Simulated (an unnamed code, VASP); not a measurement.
This is a calculation of HfC for the unnamed code.

input.yaml

```yaml
crystal:
  lattice:
    - [0.0, 2.325, 2.325]
    - [2.325, 0.0, 2.325]
    - [2.325, 2.325, 0.0]
  atoms:
    - { symbol: Hf, position: [0.5, 0.5, 0.5] }
    - { symbol: C, position: [0.0, 0.0, 0.0] }
hamiltonian:
  xc: r2scan
  pseudopotentials: { kind: paw }
kpoints:
  mp_grid: { grid: [10, 10, 10] }
scf:
  occupations: { method: fermi_dirac, width: 0.05 }
output:
  forces: true
  stress: true
  eigenvalues: true
relax:
  f_tol: 0.01
  max_steps: 40
  cell: { stress_tol: 0.05 }
```

Potentials or basis: unnamed-code PAW.

Run with:

```console
$ dft run input.yaml --threads 2 --pin off --max-ram 5632MiB --backend cpu --events-out ev --progress --plain --runs-dir out
```

Task: Translate it to VASP 6.6.1. Potentials there: VASP PAW PBE potentials, release 64 (Hf_pv, C).

Result: As run (the cutoff follows the program's own potentials):

Contents of POSCAR:

```
HfC
1.0
    0.0000000000      2.3250000000      2.3250000000
    2.3250000000      0.0000000000      2.3250000000
    2.3250000000      2.3250000000      0.0000000000
Hf C
1 1
Direct
    0.5000000000      0.5000000000      0.5000000000
    0.0000000000      0.0000000000      0.0000000000
```

File INCAR.step1:

```
PREC = Accurate
ENCUT = 600
ISMEAR = -1
SIGMA = 0.05
LREAL = False
LASPH = True
NELM = 100
GGA = PE
ALGO = Normal
EDIFF = 1E-4
LWAVE = True
LCHARG = False
```

Contents of INCAR.step2:

```
PREC = Accurate
ENCUT = 600
EDIFF = 1E-6
ISMEAR = -1
SIGMA = 0.05
LREAL = False
LASPH = True
NELM = 100
ALGO = Normal
ISIF = 3
LWAVE = False
LCHARG = False
METAGGA = R2SCAN
LMIXTAU = True
IBRION = 2
NSW = 60
EDIFFG = -0.01
ISTART = 1
```

KPOINTS

```
Automatic mesh
0
Gamma
  10 10 10
```

Potentials or basis: VASP PAW PBE potentials, release 64 (Hf_pv, C).

Launch:

```console
$ cat potpaw_PBE.64/Hf_pv/POTCAR potpaw_PBE.64/C/POTCAR > POTCAR
$ cp INCAR.step1 INCAR
$ mpirun -np 1 vasp_std > vasp.out
$ cp INCAR.step2 INCAR
$ mpirun -np 1 vasp_std > vasp.out
```

Both were run:

|  | VASP | unnamed code | unnamed code less VASP |
| --- | --- | --- | --- |
| gap on the k mesh at the Fermi level, each at its own relaxed structure (eV) | none | none | - |
| relaxed volume (Å³/atom) | 12.44 | 12.50 | +0.056 |
| relaxed cell length with the largest relative difference (Å) | 3.277 | 3.282 | +0.0050 |
| energy change over the relaxation (meV/atom) | -1 | 0 | +0.7 |

A gap of «none» marks a metal or a gap that the smearing closes. The two sets of potentials don't hold the same shells in valence.

Caveats: the PAW data sets were made with another functional, which shifts forces and pressure a little (VASP); the plane-wave basis is chosen anew once the cell has moved, so the energies of steps on either side of that aren't comparable (unnamed code); the PAW data sets come from PBE, with cores solved anew for the run's functional, which leaves a small shift of forces and pressure (unnamed code). Spin-orbit coupling is left out, which matters for the levels of Hf.

Cost of the runs:

|  | unnamed code | VASP |
| --- | --- | --- |
| wall time | 5.3 s | not given |
| run on | 2 threads | 1 core |
| processor | Arm Neoverse V2 | Intel Xeon 6975P-C (Granite Rapids) |
| launch command | `dft run input.yaml --threads 2 --pin off --max-ram 5632MiB --backend cpu --events-out ev --progress --plain --runs-dir out` | `mpirun -np 1 vasp_std > vasp.out` |

Each run was timed once on a host shared with other jobs, which can slow it. The unnamed code's time covers its whole relaxation, of 4 steps. The unnamed code was a development build. These times show the scale of the cost.
